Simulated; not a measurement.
**KF: changes ranked by their effect on the gap on the k mesh**

```
CELL_PARAMETERS angstrom
0.00000 2.65441 2.65441
2.65441 0.00000 2.65441
2.65441 2.65441 0.00000
ATOMIC_POSITIONS crystal
K 0.00000 0.00000 0.00000
F 0.50000 0.50000 0.50000
```

Atom numbers follow the list: K1, F2.

Structure from Materials Project entry mp-463 (possibly hypothetical), not relaxed further.

Level of theory: DFT, r2SCAN, all-electron LAPW, scalar-relativistic.

Numerical set-up: a Γ-centred 9×9×9 k mesh, Fermi–Dirac smearing of 0.02 eV, basis error target 0.25 meV/atom, no spin polarisation.

Semilocal functionals give too small gaps.

In this reference run the gap on the k mesh is 6.94 eV. Each change below is made alone, on the same k mesh, with fractional coordinates held unless an atom is moved; x, y and z are the Cartesian axes.

One change shifts the gap on the k mesh by -0.11 eV. Which?
A. volume scaled by 0.96
B. volume scaled by 1.02
C. z strained by +4 % at fixed volume
D. volume scaled by 0.98
E. xy engineering shear strain of +3 %
F. volume scaled by 1.04

B. The others give: xy engineering shear strain of +3 %, -0.02 eV; z strained by +4 % at fixed volume, -0.05 eV; volume scaled by 0.98, +0.11 eV; volume scaled by 0.96, +0.23 eV; volume scaled by 1.04, -0.21 eV.

Timing: 7 timed runs behind this (inputs of 2 atoms) took 9.3 to 23 s of wall time each (median 9.7 s), on one thread (processor not recorded). The program was a development build.
